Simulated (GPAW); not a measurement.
Runs of GPAW 26.7.0 on SrFeO3. Symmetry: Pm-3m, No. 221, cubic system. Conventional cell: a = 3.829 Å, b = 3.829 Å, c = 3.829 Å, α = 90.00°, β = 90.00°, γ = 90.00°. Sr (site symmetry m-3m) is surrounded by 12 O at 2.71 Å. Fe (site symmetry m-3m) has 6 O at 1.91 Å as nearest neighbours. Around O (site symmetry 4/mmm) lie 2 Fe at 1.91 Å. The cell is a database's computed one.

| task | level | potentials or basis | spin | k mesh | band path | band points | spin axis theta (degrees) | spin axis phi (degrees) | pressure (GPa) | moment (μB) |
| --- | --- | --- | --- | --- | --- | --- | --- | --- | --- | --- |
| band structure | rSCAN | GPAW PAW data sets (gpaw-data 1.2.1), pw | collinear, ferromagnetic start, SOC | 5 × 5 × 5 | GXMGRX,MR | 80 | 90 | 45 | 0.1 | (a) |
| band structure | RPBE | the program's PAW data sets (release 1.2.1) made for this functional, pw | collinear, ferromagnetic start, SOC | 5 × 5 × 5 | GXMGRX,MR | 100 | 0 | 0 | (b) | 3.11 |
| band structure | PBEsol | PAW data sets generated in the run's folder for this functional, pw | collinear, ferromagnetic start | 7 × 7 × 7 | GXMGRX,MR | 80 | - | - | -4.0 | 3.31 |
| band structure | mBEEF | GPAW PAW data sets (gpaw-data 1.2.1), pw | collinear, ferromagnetic start, SOC | 5 × 5 × 5 | GXMGRX,MR | 80 | 0 | 0 | 3.3 | 3.77 |
| band structure | PBEsol | PAW data sets generated in the run's folder for this functional, pw | collinear, ferromagnetic start, SOC | 7 × 7 × 7 | GXMGRX,MR | 80 | 0 | 0 | -4.0 | 3.31 |

Alike in all rows: cell as given; cutoff (eV) 800; smearing fermi-dirac 0.05 eV.

Q: Estimate the missing entries.

A: (a) 3.79; (b) 7.9.

Caveats: a cell with one magnetic atom can't hold antiferromagnetic order, which such compounds often take; spin-orbit coupling was added after a scalar SCF, so levels and gaps hold it while energy, forces, pressure and moments don't (some runs); the PAW data sets were made with another functional, which shifts forces and pressure a little (some runs).

Runs at the PBE level aren't shown here.

Wall-clock times with 5 atoms in the input: PBEsol band structure (2 runs), 2.2 to 2.3 min each; RPBE band structure, 3.6 min; mBEEF band structure, 5.7 min; rSCAN band structure, 6.5 min. They ran on one thread of AMD EPYC 7B13 (Zen 3) or Intel Xeon 6975P-C (Granite Rapids). The times give a sense of scale, and aren't a controlled comparison. The hosts were shared with other jobs, which can slow a run.
